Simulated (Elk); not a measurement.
Band table of a virtual crystal with nuclear charges 21.80, 44.00

```
cell (Å)
  3.0670 0.0000 0.0000
  0.0000 3.0670 0.0000
  0.0000 0.0000 3.0670
atom  nuclear charge  fractional position
  1  21.80  0.5000 0.5000 0.5000
  2  44.00  0.0000 0.0000 0.0000
```

The cell is entry 1527977 of the Crystallography Open Database, unrelaxed.

Computed with Elk 11.2.3 (with local patches); functional PBEsol, scalar-relativistic. Settings: a Γ-centred 10×10×10 k mesh, Fermi–Dirac smearing of 0.054 eV, R·Kmax = 7.5, lmax = 8, sphere radii Z=21.80 2.28, Ru 2.47 bohr, no spin polarisation. Methods: all-electron APW+lo with Dirac cores.

This run: nuclear charge of Ti moved to 21.8.

Fractional nuclear charges stand for the mean of neighbouring elements (virtual-crystal approximation).

Elk's basis wasn't converged run by run.

Path points, in fractions of the reciprocal vectors: Γ (0.000, 0.000, 0.000), X (0.000, 0.500, 0.000), M (0.500, 0.500, 0.000), R (0.500, 0.500, 0.500). The distance column jumps between branches of the path. Levels in eV from the Fermi level; bands 9 to 20, counted from the lowest band of the run. The gap is zero.

```
# k(1/Å) point b9 b10 b11 b12 b13 b14 b15 b16 b17 b18 b19 b20
0.000 Γ -6.92 -4.68 -4.68 -1.15 -1.15 -1.15 2.00 2.00 3.87 3.87 3.87 9.85
0.205 - -6.71 -4.58 -4.53 -1.19 -1.19 -1.08 1.80 2.07 3.49 3.49 3.76 9.10
0.410 - -6.12 -4.30 -4.11 -1.26 -1.26 -0.89 1.27 2.25 2.69 2.69 3.47 7.47
0.615 - -5.27 -3.86 -3.54 -1.35 -1.35 -0.62 0.54 1.91 1.91 2.41 3.06 5.78
0.819 - -4.42 -3.38 -3.04 -1.41 -1.41 -0.35 -0.17 1.36 1.36 2.35 2.67 4.62
1.024 X -4.03 -3.14 -2.82 -1.43 -1.43 -0.50 -0.23 1.16 1.16 2.18 2.50 4.28
1.229 - -3.97 -3.07 -3.05 -1.60 -1.41 -0.77 0.01 1.14 1.76 2.33 2.73 4.29
1.434 - -4.03 -3.64 -2.53 -1.98 -1.56 -0.91 0.88 1.12 2.62 2.70 3.21 4.29
1.639 - -4.25 -4.19 -2.38 -2.21 -1.49 0.00 1.16 1.67 2.73 3.52 3.74 4.17
1.844 - -4.57 -4.45 -2.66 -2.62 -0.18 1.04 1.22 2.22 2.35 3.82 4.07 4.12
2.049 M -4.69 -4.52 -2.76 -2.76 0.81 1.36 1.64 1.64 2.43 3.51 4.28 4.28
2.290 - -4.55 -4.40 -2.67 -2.53 -0.32 0.48 1.62 2.13 2.20 3.85 4.16 4.24
2.532 - -4.49 -3.97 -2.40 -1.86 -1.74 -0.92 1.29 1.83 2.20 2.90 4.16 5.69
2.773 - -4.92 -3.79 -2.96 -2.01 -1.62 -1.02 1.34 1.61 2.04 2.12 4.05 7.29
3.014 - -5.85 -4.14 -3.90 -1.59 -1.42 -0.70 1.59 2.05 2.16 2.21 3.95 8.64
3.256 - -6.63 -4.53 -4.48 -1.27 -1.20 -0.99 1.84 2.01 3.23 3.33 3.89 9.54
3.497 Γ -6.92 -4.68 -4.68 -1.15 -1.15 -1.15 2.00 2.00 3.87 3.87 3.87 9.85
3.751 - -6.60 -4.49 -4.49 -1.26 -1.26 -0.95 1.92 1.92 2.98 3.68 3.68 9.94
4.004 - -5.74 -3.95 -3.95 -1.62 -1.62 -0.79 1.79 1.84 1.84 3.23 3.23 10.02
4.258 - -4.54 -3.19 -3.19 -2.13 -2.13 -1.74 1.94 1.94 2.44 2.76 2.76 9.88
4.511 - -3.48 -2.68 -2.68 -2.51 -2.31 -2.31 1.90 1.90 2.67 2.67 4.20 9.62
4.765 - -3.46 -2.95 -2.95 -1.81 -1.69 -1.69 1.50 1.50 3.07 3.07 6.27 9.56
5.018 - -3.30 -3.08 -3.08 -1.24 -1.24 -1.20 1.09 1.09 3.46 3.46 8.43 9.99
5.271 R -3.11 -3.11 -3.11 -1.06 -1.06 -1.06 0.90 0.90 3.61 3.61 9.97 10.67
5.513 - -3.30 -3.09 -3.08 -1.38 -1.33 -0.86 0.97 1.12 3.41 3.52 8.84 9.02
5.754 - -3.58 -3.00 -2.99 -1.98 -1.91 -0.57 1.16 1.45 2.88 3.40 7.18 7.29
5.996 - -3.68 -3.06 -2.80 -2.50 -2.22 -0.54 1.40 1.56 2.09 3.36 5.55 5.79
6.237 - -3.52 -3.48 -2.87 -2.43 -1.75 -0.80 1.12 1.43 1.61 3.26 3.95 4.69
6.479 - -3.90 -3.09 -3.07 -1.88 -1.19 -0.91 0.12 1.25 1.61 2.58 2.79 4.32
6.720 X -4.03 -3.14 -2.82 -1.43 -1.43 -0.50 -0.23 1.16 1.16 2.18 2.50 4.28
8.169 R -3.11 -3.11 -3.11 -1.06 -1.06 -1.06 0.90 0.90 3.61 3.61 9.97 10.67
8.425 - -3.35 -3.08 -3.08 -1.85 -0.80 -0.80 0.88 1.16 3.35 3.58 8.92 8.92
8.681 - -3.93 -3.17 -2.97 -2.97 -0.07 -0.07 0.85 1.36 2.90 3.55 6.95 6.95
8.937 - -4.48 -4.16 -2.83 -2.83 0.82 0.95 0.95 1.37 2.56 3.52 5.19 5.19
9.193 M -4.69 -4.52 -2.76 -2.76 0.81 1.36 1.64 1.64 2.43 3.51 4.28 4.28
```

Cost: the Elk run behind this (2 atoms in its input) took 30 s on one thread of Arm Neoverse N1. Launch command: `OMP_NUM_THREADS=1 elk`. The host was shared with other jobs.
